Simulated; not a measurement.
Crystal: LaTe2.

```
La Te
1.0
     4.55600    0.00000    0.00000
     0.00000    4.55600    0.00000
     0.00000    0.00000    9.17600
La Te
2 4
Direct
  0.00000 0.50000 0.72500
  0.50000 0.00000 0.27500
  0.00000 0.50000 0.36200
  0.50000 0.00000 0.63800
  0.50000 0.50000 0.00000
  0.00000 0.00000 0.00000
```

Base run:

| Item | Value |
| --- | --- |
| Program | unnamed code |
| Functional | RPBE |
| Potentials or basis | built-in PAW |
| Cutoff | 420 eV (not typed: the program's choice for these potentials) |
| k mesh | 6 × 6 × 3 |
| Occupations | fermi-dirac, width 0.05 eV |
| Spin | no spin polarisation |

Its results: band gap on the k mesh none (metal or under the smearing width); pressure 2.4 GPa; largest force 0.151 eV/Å.

Task: After a change of settings the same cell gave: band gap on the k mesh none (metal or under the smearing width); pressure 2.0 GPa; largest force 0.149 eV/Å. Which change was it?
A. functional from RPBE to r2SCAN; cutoff from 420 eV (not typed: the program's choice for these potentials) to 500 eV (not typed: the program's choice for these potentials)
B. functional from RPBE to revPBE
C. functional from RPBE to BLYP
D. functional from RPBE to PBE; occupations from fermi-dirac, width 0.05 eV to gaussian, width 0.012 eV

Result: B.

Caveats: spin-orbit coupling is left out, which moves the levels of the heavy elements; the PAW data sets come from PBE, with cores solved anew for the run's functional, which leaves a small shift of forces and pressure.

Wall times with 6 atoms in the input: PBE single point (2 runs), 3.7 to 8.1 s each; RPBE band structure, 22 s; BLYP band structure, 24 s; revPBE band structure, 35 s; r2SCAN band structure, 41 s. They ran on 2 threads of Intel Xeon 6975P-C (Granite Rapids) or Intel Xeon Platinum 8259CL (Skylake/Cascade Lake). Each time covers all that its run computed. The hosts were shared, and the program was a development build.
